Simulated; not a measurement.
## How much do the gradients of CaPHO4 depend on the method?

Cell: a Materials Project structure (computed, not necessarily an observed phase).

```xyz
28
Lattice="6.6175 0.0000 0.0000 0.1888 6.8873 0.0000 0.7812 1.6868 6.7280" Properties=species:S:1:pos:R:3 pbc="T T T"
Ca    4.0534    5.2828    1.8320
Ca    3.5277    3.2275    4.9182
Ca    1.7520    6.8946    4.4984
Ca    5.7998    1.8503    2.2575
H     1.3131    4.5655    3.6365
H     1.8592    3.2850    0.3097
H     5.7726    5.3186    6.3823
H     0.2163    6.8664    0.1609
P     4.8197    6.6442    4.8201
P     2.7409    1.8882    1.8622
P     0.6166    5.1292    1.3909
P     6.9087    3.3210    5.3089
O     5.7822    2.9926    4.3764
O     1.7091    5.3708    2.4408
O     1.2121    2.1285    5.5918
O     6.5214    6.5105    1.0833
O     5.2751    6.2160    6.2870
O     2.3215    2.3629    0.4005
O     3.9560    5.5120    4.2410
O     3.5697    3.0160    2.4947
O     6.0519    6.9092    3.9814
O     1.4932    1.6089    2.6727
O     3.9254    7.8517    4.9974
O     3.6370    0.6835    1.6732
O     1.2564    4.6372    0.0981
O     6.4234    3.9614    6.5951
O     6.1568    4.2252    1.9288
O     1.2993    4.3730    4.6431
```

Sites (sets of like atoms) are named by element and the number of their first atom in this list.

First run. Level of theory: DFT, PBE, plane waves and PAW, scalar-relativistic, 420 eV cutoff, Γ-centred 3×3×3 k-points, Fermi–Dirac smearing 0.02 eV.

```
site  atom  V_zz (10²¹ V/m²)     η
 Ca3     3             -1.89  0.77
 Ca4     4              1.33  0.60
  H5     5              2.21  0.07
  H8     8              1.88  0.22
 P11    11              3.30  0.47
 P12    12              4.33  0.34
 O13    13              7.84  0.23
 O16    16              9.44  1.00
 O17    17             10.77  0.94
 O18    18             10.82  0.92
 O20    20              7.65  0.14
 O23    23              7.87  0.17
 O24    24              7.81  0.13
 O28    28             10.72  0.62
```

Second run. The same atoms and settings, except that the functional is r2SCAN and the cutoff is 500 eV.

Q: What does the second run give?

A: 

```tsv
site	atom	V_zz	η	change of V_zz
Ca3	3	-1.94	0.78	-0.05
Ca4	4	1.38	0.58	+0.05
H5	5	2.11	0.08	-0.10
H8	8	1.76	0.25	-0.12
P11	11	3.42	0.50	+0.12
P12	12	4.55	0.33	+0.22
O13	13	7.97	0.20	+0.13
O16	16	9.60	0.99	+0.16
O17	17	10.94	0.94	+0.17
O18	18	11.00	0.91	+0.18
O20	20	7.81	0.14	+0.16
O23	23	7.97	0.20	+0.10
O24	24	7.88	0.14	+0.07
O28	28	10.91	0.63	+0.19
```

The largest change of V_zz is on P12, from 4.33 to 4.55. In per cent, |V_zz| changes by +3 to +4 on Ca, -7 to -5 on H, +4 to +5 on P, +1 to +2 on O (all sites that start above 0.5). The table leaves out 14 of the 28 sites, with |V_zz| up to 8.03; their tensors move by 0.17 at most along any direction. The statements above cover all sites.

For the first run: At this cell the PBE pressure is 6 GPa, so with PBE the cell would grow if it were relaxed. The entry's cell may itself be off. The largest force is 1.0 eV/Å, so the atoms aren't at the calculated equilibrium and relaxing them would move these values.
For the second run: The largest force is 0.3 eV/Å, so the atoms aren't at the calculated equilibrium and relaxing them would move these values.

Run times: of two timed runs behind this (inputs of 28 atoms), the shorter needed 92 s of wall time and the longer 2.9 min, on one thread of Arm Neoverse V2. Launch command: `dft run input.yaml --threads 1 --pin off --max-ram 2560MiB --backend cpu --events-out ev --progress --plain --runs-dir out`. The hosts were shared, and the program was a development build.
